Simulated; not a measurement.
Debugging a check of PAW against all-electron LAPW of Ti, space group P6/mmm (Python API).

The script, `paw_lapw.py`:
```python
import dft
import numpy as np
from tabulate import tabulate

KMESH = (14, 14, 19)
SCF_TOL = 1e-09
MAX_SCF = 100


def count_gap(report):
    # lowest empty less highest filled band, counting bands; zero where they overlap
    return max(report.get("gap_by_band_count_ev") or 0.0, 0.0)


def main() -> None:
    lattice = dft.Lattice.of(
        (2.76, 0.0, 0.0),
        (-1.38, 2.39023, 0.0),
        (0.0, 0.0, 1.692),
    )
    sites = [
        ("Ti", (0.0, 0.0, 0.0)),
        ("Ti", (1 / 3, 2 / 3, 0.5)),
        ("Ti", (2 / 3, 1 / 3, 0.5)),
    ]
    xtal = dft.Crystal(lattice=lattice)
    for symbol, position in sites:
        xtal = xtal.atom(symbol, position)

    setup = (
        xtal.calculation()
        .kpoints(*KMESH)
        .scf(tolerance=SCF_TOL, max_iterations=MAX_SCF)
        .functional(dft.Functional.PBESOL)
        .occupations(dft.OccupationsMethod.METHFESSEL_PAXTON)
        .stress()
        .forces()
        .band_table()
    )
    variants = {
        "PAW": setup.pseudopotentials("paw"),
        "LAPW": setup.pseudopotentials("all_electron", lapw=True),
    }
    rows = []
    for label, variant in variants.items():
        data = variant.run(threads=1).report
        levels = np.array(data["eigenvalues_ev"][0]) - data["fermi_energy_ev"]
        print(label, "levels at the first k-point near E_F:", np.round(levels[np.abs(levels) < 5], 3))
        rows.append((label, data["n_electrons"], np.trace(data["stress_gpa"]) / 3, float(np.abs(data["forces_ev_ang"]).max()), count_gap(data)))
    print(tabulate(rows, headers=["treatment", "electrons in bands", "P GPa", "max force component eV/A", "gap by band count eV"], floatfmt=".4f", tablefmt="pipe"))


if __name__ == "__main__":
    main()
```

Running `python paw_lapw.py` prints:
```text
DeckWarning: basis.ecutwfc = 420 eV, auto-derived from the records' recommended cutoffs: set by Ti (normal level)
DeckWarning: output.stress: scf.convergence.dr2_threshold = 1e-9 eV is looser than the 3e-10 eV advised for a printed stress (1e-10 eV for each atom of the cell: 3). What an SCF threshold leaves in a stress goes as its square root, and in the free energy as the threshold itself, and one threshold admits the most on a small cell: of the crystals measured, under no hybrid functional and no lock of the moments, on runs that ended without the residual-converged pass, on stresses that held no [...]
PAW levels at the first k-point near E_F: [-1.914 -0.354 -0.354 -0.092  2.648  2.648  2.915  2.915  4.433]
LAPW levels at the first k-point near E_F: [-2.002 -0.413 -0.413  0.257  2.617  2.617  2.936  2.936  4.433  4.433]
| treatment   |   electrons in bands |     P GPa |   max force component eV/A |   gap by band count eV |
|:------------|---------------------:|----------:|---------------------------:|-----------------------:|
| PAW         |              36.0000 | 2503.4045 |                     0.0000 |                 0.0000 |
| LAPW        |              60.0000 | 2604.3236 |                     0.0000 |                 0.0000 |
```
(Warnings from the package without file and line, shortened.)

No error stopped it. What is wrong with the input all the same?

The fault: the cell is far too small. The correction:

The script, `paw_lapw.py`:
```python
import dft
import numpy as np
from tabulate import tabulate

KMESH = (8, 8, 12)
SCF_TOL = 1e-09
MAX_SCF = 100


def count_gap(report):
    # lowest empty less highest filled band, counting bands; zero where they overlap
    return max(report.get("gap_by_band_count_ev") or 0.0, 0.0)


def main() -> None:
    lattice = dft.Lattice.of(
        (4.6, 0.0, 0.0),
        (-2.3, 3.98372, 0.0),
        (0.0, 0.0, 2.82),
    )
    sites = [
        ("Ti", (0.0, 0.0, 0.0)),
        ("Ti", (1 / 3, 2 / 3, 0.5)),
        ("Ti", (2 / 3, 1 / 3, 0.5)),
    ]
    xtal = dft.Crystal(lattice=lattice)
    for symbol, position in sites:
        xtal = xtal.atom(symbol, position)

    setup = (
        xtal.calculation()
        .kpoints(*KMESH)
        .scf(tolerance=SCF_TOL, max_iterations=MAX_SCF)
        .functional(dft.Functional.PBESOL)
        .occupations(dft.OccupationsMethod.METHFESSEL_PAXTON)
        .stress()
        .forces()
        .band_table()
    )
    variants = {
        "PAW": setup.pseudopotentials("paw"),
        "LAPW": setup.pseudopotentials("all_electron", lapw=True),
    }
    rows = []
    for label, variant in variants.items():
        data = variant.run(threads=1).report
        levels = np.array(data["eigenvalues_ev"][0]) - data["fermi_energy_ev"]
        print(label, "levels at the first k-point near E_F:", np.round(levels[np.abs(levels) < 5], 3))
        rows.append((label, data["n_electrons"], np.trace(data["stress_gpa"]) / 3, float(np.abs(data["forces_ev_ang"]).max()), count_gap(data)))
    print(tabulate(rows, headers=["treatment", "electrons in bands", "P GPa", "max force component eV/A", "gap by band count eV"], floatfmt=".4f", tablefmt="pipe"))


if __name__ == "__main__":
    main()
```

With that change:

```console
$ python paw_lapw.py
DeckWarning: basis.ecutwfc = 420 eV, auto-derived from the records' recommended cutoffs: set by Ti (normal level)
DeckWarning: output.stress: scf.convergence.dr2_threshold = 1e-9 eV is looser than the 3e-10 eV advised for a printed stress (1e-10 eV for each atom of the cell: 3). What an SCF threshold leaves in a stress goes as its square root, and in the free energy as the threshold itself, and one threshold admits the most on a small cell: of the crystals measured, under no hybrid functional and no lock of the moments, on runs that ended without the residual-converged pass, on stresses that held no [...]
PAW levels at the first k-point near E_F: [-1.926 -0.723 -0.723 -0.621 -0.621 -0.074  0.619  1.276  1.276]
LAPW levels at the first k-point near E_F: [-1.927 -0.723 -0.723 -0.621 -0.621 -0.074  0.619  1.277  1.277]
| treatment   |   electrons in bands |   P GPa |   max force component eV/A |   gap by band count eV |
|:------------|---------------------:|--------:|---------------------------:|-----------------------:|
| PAW         |              36.0000 | -4.9106 |                     0.0000 |                 0.0000 |
| LAPW        |              36.0000 | -4.9267 |                     0.0000 |                 0.0000 |
```
(Warnings from the package without file and line, shortened.)

Reading the output:
- Spin is left out of this run.
- The computed bands are complete only to about 1.0 eV above the Fermi level.
- A gap by band count of zero or less means overlapping bands, a metal.
- This isn't the structure that Ti takes at ambient conditions.
- Levels are Kohn-Sham eigenvalues on this mesh.
- Pressure is positive in compression; the treatments may keep other shells as core, so totals and counts of electrons can differ.
- Finished in 38 s on 1 thread of Arm Neoverse V1 (shared host), peak memory 0.6 GiB.
